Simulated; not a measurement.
The system is Na3Cd2IrO6.

```
CELL_PARAMETERS angstrom
2.83150 -4.89150 0.00000
2.83150 4.89150 0.00000
-1.94109 0.00000 5.34761
ATOMIC_POSITIONS crystal
Ir 0.00000 0.00000 0.00000
Cd 0.66744 0.33256 0.00000
Cd 0.33256 0.66744 0.00000
Na 0.83220 0.16780 0.50000
Na 0.16780 0.83220 0.50000
Na 0.50000 0.50000 0.50000
O 0.22120 0.22120 0.79460
O 0.77880 0.77880 0.20540
O 0.63620 0.92920 0.78470
O 0.07080 0.36380 0.21530
O 0.36380 0.07080 0.21530
O 0.92920 0.63620 0.78470
```

| Property | Result |
| --- | --- |
| Program | unnamed code |
| Task | single point |
| Functional | PBE |
| Potentials or basis | built-in PAW |
| Cutoff | 420 eV (not typed: the program's choice for these potentials) |
| k mesh | 6 × 6 × 5 |
| Occupations | fermi-dirac, width 0.05 eV |
| Spin | no spin polarisation |

On this cell: pressure 4.4 GPa; largest force 0.221 eV/Å; band gap on the k mesh none (metal or under the smearing width).

The same run follows on a disturbed copy (atoms moved at random, drawn with an rms of 0.05 Å):

```
Ir Cd Na O
1.0
     2.83150   -4.89150    0.00000
     2.83150    4.89150    0.00000
    -1.94109    0.00000    5.34761
Ir Cd Na O
1 2 3 6
Cartesian
  -0.0082 -0.0373 -0.0360
  2.7831 -1.5737 -0.0255
  2.8446 1.6691 0.0303
  1.8340 -3.2009 2.6662
  1.8536 3.2554 2.6788
  1.8568 0.0064 2.6395
  -0.3493 -0.0224 4.1759
  4.0415 0.0481 1.0812
  2.9162 1.4675 4.2418
  0.8366 1.4129 1.0488
  0.7866 -1.4160 1.1692
  2.8985 -1.3855 4.1671
```

Q: What does the disturbed cell give?

A: The energy (extrapolated to zero smearing) moves by +14.2 meV/atom; pressure 6.0 GPa; largest force 1.985 eV/Å; band gap on the k mesh none (metal or under the smearing width).

Forces in eV/Å, atoms in the order of the input:
```
Ir   0.107  1.959  0.301
Cd   0.384 -0.308  0.153
Cd  -0.223 -0.256 -0.374
Na   0.130 -0.098 -0.011
Na  -0.054 -0.033 -0.161
Na  -0.027  0.180  0.087
O    0.464  0.098 -0.121
O   -0.333 -0.474  0.413
O   -0.232 -0.278 -0.711
O   -0.083  0.084  0.606
O    0.158 -0.196  0.142
O   -0.292 -0.678 -0.326
```

Stress tensor (GPa, compression positive):
```
 7.39  0.25 -0.12
 0.25  6.65  0.53
-0.12  0.53  3.99
```

Time and hardware: of two timed runs behind this (PBE single point; inputs of 12 atoms), the shorter took 12 s of wall time and the longer 28 s, on 4 threads of Arm Neoverse V1. Launch command: `dft run input.yaml --threads 4 --pin off --max-ram 11264MiB --backend cpu --events-out ev --progress --plain --runs-dir out`. The hosts were shared, so the times are rough. The program was a development build.
